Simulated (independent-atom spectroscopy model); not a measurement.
Model calculation of the refractive index n = 1 − δ + i β from Henke atomic scattering factors, independent atoms; the tables cover 30 eV to 30 keV.

The intended calculation: Sr₃MgSi₂O₈, density 4.226 g/cm³, photon energy 524.9 eV.

Q: The run returned δ = 2.018e+00 and β = 7.395e-01. What was wrong with the input?

A: The density was typed in kg/m³, 1000 times too large, and δ and β scale with it. The sound input gives δ = 2.018e-03 and β = 7.395e-04. The typed input was:

```yaml
formula: Sr3MgSi2O8
density: 4226   # g/cm3
photon_energy: 524.9   # eV
```
